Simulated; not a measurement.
**Does relaxation matter for the field gradients of K2Te with Pb replacing K?**

Start: a supercell of K2Te (antifluorite type, Fm-3m) built from a computed structure from the Materials Project (it need not be an observed phase), with all atoms left at the host's positions.

Space group F-43m (No. 216); a = 16.3648 Å.

| site | Wyckoff | site symmetry | x | y | z |
| --- | --- | --- | --- | --- | --- |
| Pb | 4d | -43m | 0.7500 | 0.7500 | 0.7500 |
| K2 | 24f | 2.mm | 0.0000 | 0.7500 | 0.0000 |
| K8 | 4c | -43m | 0.2500 | 0.2500 | 0.2500 |
| K9 | 4a | -43m | 0.5000 | 0.0000 | 0.5000 |
| K10 | 24g | 2.mm | 0.7500 | 0.0000 | 0.7500 |
| K16 | 4b | -43m | 0.0000 | 0.5000 | 0.0000 |
| Te17 | 16e | .3m | 0.3750 | 0.1250 | 0.3750 |
| Te20 | 16e | .3m | 0.8750 | 0.8750 | 0.6250 |

One atom of each set is listed; the run and its k-mesh use a cell of 24 atoms with edges of 11.57, 11.57, 11.57 Å.

Method: Kohn–Sham DFT, PBE, plane waves and PAW, scalar-relativistic, 420 eV cutoff, Γ-centred 2×2×2 k-points, Fermi–Dirac smearing 0.01 eV, cell charge +1.

The largest force at the start is 0.61 eV/Å. Relaxing the ions at fixed cell moves them by 0.222 Å at most (atom 20, Te) and 0.105 Å rms.

```tsv
site	moved (Å)	first shell before	first shell after	V_zz before (10²¹ V/m²)	η before
Pb	0.000	4 Te at 3.54 Å	4 Te at 3.32 Å	0.00	–
K2	0.079	4 Te at 3.54 Å	4 Te at 3.50–3.67 Å; also 5 K at 4.01–4.09 Å	-0.35	0.01
K10	0.069	4 Te at 3.54 Å	4 Te at 3.50–3.52 Å	0.34	0.33
Te17	0.005	8 K at 3.54 Å	8 K at 3.50–3.55 Å	-2.09	0.00
Te20	0.222	7 K at 3.54 Å, 1 Pb at 3.54 Å	1 Pb at 3.32 Å, 7 K at 3.52–3.77 Å	26.7	0.00
```

Problem. How do the gradients change?

Solution. 

```csv
site,V_zz after,η after,change of V_zz
Pb,0.00,–,0.00
K2,-0.74,0.24,-0.39
K10,0.65,0.00,+0.31
Te17,-0.26,0.00,+1.83
Te20,22.9,0.00,-3.77
```

The largest change of V_zz is on Te20, from 26.7 to 22.9. In per cent, |V_zz| changes by -88 to -14 on Te (all sites that start above 0.5). Where |V_zz| stays above 0.1, η moves most on K10, from 0.33 to 0.00. Other sites without a gradient aren't listed.

The defect repeats with the cell of 24 atoms, so it feels its images: sites between two images don't show the values beside a lone defect, and zeros or small values of η there can come from the images' arrangement. A uniform background compensates the cell's charge. Without spin–orbit coupling the gradients at and beside Pb and Te can be off by some per cent, at some sites by more.
Before: The neighbours have not yet relaxed around the defect (largest force 0.61 eV/Å), so a real crystal will differ.
After: The relaxation keeps the site symmetry -43m of the start, so the impurity can't leave its site; a start off the site could end lower.

Of two timed runs behind this (inputs of 24 atoms), the shorter took 40 s of wall time and the longer 78 s, on one thread of Intel Xeon Platinum 8488C (Sapphire Rapids). Launch command: `dft run input.yaml --threads 1 --pin off --max-ram 3072MiB --backend cpu --events-out ev --progress --plain --runs-dir out`. The machines were shared, so the times are rough. The program was a development build.
